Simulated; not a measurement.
## BN at several levels of theory

One geometry, relaxed with PBE+D3(BJ), and single points on it; plane waves with PAW potentials, scalar-relativistic unless the row names spin-orbit coupling. No spin polarisation. Meshes are on the primitive cell of 4 atoms. Gaps are the least over mesh and band path; pressure is positive in compression. Smearing is Gaussian, 0.02 eV. Rows that don't name D3 lack it, which shows in their pressure.

```cif
data_structure
_symmetry_space_group_name_H-M 'P6_3/mmc'
_symmetry_Int_Tables_number 194
_cell_length_a 2.5064
_cell_length_b 2.5064
_cell_length_c 6.6141
_cell_angle_alpha 90.000
_cell_angle_beta 90.000
_cell_angle_gamma 120.000
_cell_volume 35.98
loop_
_atom_site_label
_atom_site_type_symbol
_atom_site_symmetry_multiplicity
_atom_site_Wyckoff_symbol
_atom_site_fract_x
_atom_site_fract_y
_atom_site_fract_z
_atom_site_occupancy
B1 B 2 c 0.33333 0.66667 0.25000 1
N1 N 2 d 0.33333 0.66667 0.75000 1
```

```
     level cutoff (eV) k mesh gap (eV) pressure (GPa) rough cost with bands (core-min)
PBE+D3(BJ)          420  12×12×4      4.23             0.0                               1.1
```

Problem. What do r2SCAN, PBEsol give on the same cell?

Solution.
```tsv
level	cutoff (eV)	k mesh	gap (eV)	pressure (GPa)	rough cost with bands (core-min)
r2SCAN	500	12×12×4	4.78	-1.3	1.2
PBEsol	420	12×12×4	4.12	-0.2	1.1
```

Hardware for the timed runs behind this: one thread of Arm Neoverse N1 or Intel Xeon Platinum 8259CL (Skylake/Cascade Lake). The hosts were shared with other jobs. The program was a development build.
